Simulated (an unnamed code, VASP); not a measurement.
**TaC: VASP beside the unnamed code**

```
Ta C
1.0
     0.00000    2.22300    2.22300
     2.22300    0.00000    2.22300
     2.22300    2.22300    0.00000
Ta C
1 1
Direct
  0.00000 0.00000 0.00000
  0.50000 0.50000 0.50000
```

Alike in both runs: functional PBE; k mesh 10 × 10 × 10; occupations gaussian, width 0.02 eV; no spin polarisation.

|  | VASP | unnamed code |
| --- | --- | --- |
| version | VASP 6.6.1 | unnamed code |
| potentials or method | VASP PAW PBE potentials, release 64 (Ta_pv, C) | unnamed-code PAW |
| plane-wave cutoff (eV) | 520 | 420 |
| valence electrons in the cell | 15 | 17 |
| task | electric field gradients | single point |

The unnamed code gave:

```
gap on the k mesh at the Fermi level (eV) : none
pressure (GPa)                            : 6.6
```

Task: What did VASP give for the same quantities?

Result: gap on the k mesh at the Fermi level (eV): none; pressure (GPa): 7.3.

A gap of «none» marks a metal or a gap that the smearing closes. With one functional, cell and mesh, what is left measures potentials, basis and numerics. The two sets of potentials don't hold the same shells in valence.

Caveats: the pressure holds a Pulay correction of +0.3 GPa for the finite cutoff (unnamed code). Spin-orbit coupling is left out, which matters for the levels of Ta.

Cost of the runs:

|  | VASP | unnamed code |
| --- | --- | --- |
| wall time | not given | 0.45 s |
| run on | 1 core | 2 threads |
| processor | Intel Xeon Platinum 8559C (Emerald Rapids) | Intel Xeon 6975P-C (Granite Rapids) |
| launch command | `mpirun -np 1 vasp_std > vasp.out` | `dft run input.yaml --threads 2 --pin off --max-ram 5632MiB --backend cpu --events-out ev --progress --plain --runs-dir out` |

Each time is that of a single run on a shared host, so it is rough. A time includes anything else that the run computed. The unnamed code was a development build.
